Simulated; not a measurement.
A plane-wave DFT run (scalar-relativistic PAW potentials unless the input names others): input and command.

```yaml
crystal:
  lattice:
    - [0.0, 2.9800342063, 2.9800342063]
    - [2.9800342063, 0.0, 2.9800342063]
    - [2.9800342063, 2.9800342063, 0.0]
  atoms:
    - { symbol: In, position: [-0.0002412172, -0.0038434653, -0.0003600441] }
    - { symbol: P, position: [0.7502412172, 0.7538434653, 0.7503600441] }
basis:
  ecutwfc: 420
kpoints:
  mp_grid: { grid: [8, 8, 8] }
hamiltonian:
  xc: pbe
scf:
  occupations: { method: gaussian, width: 0.05 }
  eigensolver: { kind: davidson }
output:
  forces: true
  eigenvalues: true
  stress: true
```

```bash
dft run input.yaml --threads 1 --pin off --max-ram 2560MiB --backend cpu --events-out ev --progress --plain --runs-dir out
```

Abridged log:
```
Basis set: ecut = 420 eV, 1037 PW (Γ), exchange–correlation on 60×60×60 points (8 copies of the dense FFT grid, shifted against one another)
Bands: 13, of which v1, the nominal top of the filled ones, is band 9 counted from 1 (8 counted from 0)
Symmetry: 1 space group operations
k-points: 260 of 512 (time reversal used)
SCF iter   1: F=—  HF=-6354.002442 eV  |F-HF|=—  |Δ(HF+E_count)|=         —  Δρ=1.86e-3  dr2=4.10e-3  ethr=1.77e-3  ⟨swp⟩=8.9  Hψ=16459  notcnv=2
SCF iter   2: F=—  HF=-6354.001949 eV  |F-HF|=—  |Δ(HF+E_count)|=   4.93e-4  Δρ=5.98e-4  dr2=2.52e-4  ethr=1.37e-6  ⟨swp⟩=2.7  Hψ=15787  notcnv=0  defer=15
SCF iter   3: F=—  HF=-6354.001977 eV  |F-HF|=—  |Δ(HF+E_count)|=   2.75e-5  Δρ=2.44e-4  dr2=4.02e-5  ethr=1.37e-6  ⟨swp⟩=3.1  Hψ=6034  notcnv=0  defer=5
automatic band count: iteration 3 solves 12 bands in place of 13: the levels show a gap, and the empty bands left out lie too high to hold charge; the band table lists the bands solved (type scf.n_extra_bands for more)
SCF iter   4: F=—  HF=-6354.002030 eV  |F-HF|=—  |Δ(HF+E_count)|=   5.33e-5  Δρ=1.02e-4  dr2=5.80e-6  ethr=2.23e-7  ⟨swp⟩=3.5  Hψ=7910  notcnv=0  defer=3
SCF iter   5: F=—  HF=-6354.002034 eV  |F-HF|=—  |Δ(HF+E_count)|=   3.61e-6  Δρ=2.30e-5  dr2=3.20e-7  ethr=3.22e-8  ⟨swp⟩=3.0  Hψ=6397  notcnv=0  defer=3
SCF iter   6: F=-6354.002034 eV  HF=-6354.002034 eV  |F-HF|=1.61e-8  |Δ(HF+E_count)|=   3.09e-7  Δρ=7.15e-6  dr2=3.43e-8  ethr=1.78e-9  ⟨swp⟩=3.9  Hψ=8221  notcnv=0  defer=3
SCF 1 converged in 6 iterations: F = -6354.002034 eV  dr2 = 3.43e-8
  Residual-converged pass: ⟨swp⟩=4.0  Hψ=8404  notcnv=0  max |occ|·‖R‖ = 6.5e-6 eV (tolerance 6.7e-6 eV) dr2=3.55e-8  dr2_onsite=1.85e-9  max |Δocc| = 2.0e-11
SCF converged after 6 iterations
Free energy (F): -6354.002034 eV
Harris-Foulkes:  -6354.002034 eV  (|F-HF|=1.61e-8)
Internal energy: -6354.002034 eV  (E = F + TS)
E sigma→0 (E₀):  -6354.002034 eV
Fermi energy:    6.625266 eV
--- Forces (eV/Å), atoms counted from 1 ---
  atom   1  In     0.18337753     0.03928481     0.17831903
  atom   2  P     -0.18336421    -0.03928201    -0.17830709
--- Stress (GPa, compression-positive) ---
       -0.008144       0.508060       0.109915
        0.508060       0.009920       0.522507
        0.109915       0.522507      -0.007118
  P = ⅓ Tr σ = -0.0018 GPa (-0.018 kbar)
```

Apart from outputs and empty bands, the input differs from a reference run on usual settings in scf.eigensolver.kind: not typed → "davidson". The reference, at the same geometry (not necessarily relaxed), gave pressure 0.00 GPa, largest force 0.259 eV/Å, gap on the mesh 0.38 eV. This run converged in 6 SCF iterations (reference: 6) with an energy at zero smearing within 0.01 meV/atom of the reference's, pressure 0.00 GPa, largest force 0.259 eV/Å, gap on the mesh 0.38 eV.

It took 23 s on 1 thread of Arm Neoverse V2, on a shared host, peak memory 0.39 GiB.